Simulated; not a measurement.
AlFe3:

```
Fe Al
1.0
     0.00000    2.88714    2.88714
     2.88714    0.00000    2.88714
     2.88714    2.88714    0.00000
Fe Al
3 1
Direct
  0.75000 0.75000 0.75000
  0.25000 0.25000 0.25000
  0.50000 0.50000 0.50000
  0.00000 0.00000 0.00000
```

The cell comes from a database or a generator and needn't be the stable form of this composition.

Base run:

```yaml
Program: an electronic-structure code
Functional: LDA
Potentials_or_basis: all-electron LAPW, scalar-relativistic
Cutoff: 280 eV
Density_cutoff: 1119 eV
Basis_error_allowed: 0.002 eV/atom
k_mesh: 8 × 8 × 8
Occupations: fermi-dirac, width 0.05 eV
Spin: collinear spin, ferromagnetic start
Starting_moments: "[3.0, 3.0, 3.0, 0.0] μB"
```

Its results: pressure -16.7 GPa; net moment 5.90 μB per cell; site moments Fe +1.86, +2.40; Al -0.09 μB.

**Question.** The run is repeated on the same cell with these changes: functional from LDA to r2SCAN. What comes out?

**Answer.** Pressure 1.1 GPa; net moment 7.44 μB per cell; site moments Fe +2.65, +2.63; Al -0.15 μB.

Not every run made on this cell is shown here.

Wall time of the runs with 4 atoms in the input: LDA band structure, 28 s; r2SCAN band structure, 41 s. They ran on 4 threads of AMD EPYC 7R43 (Zen 3). Each time covers all that its run computed. The hosts were shared with other jobs. The program was a development build.
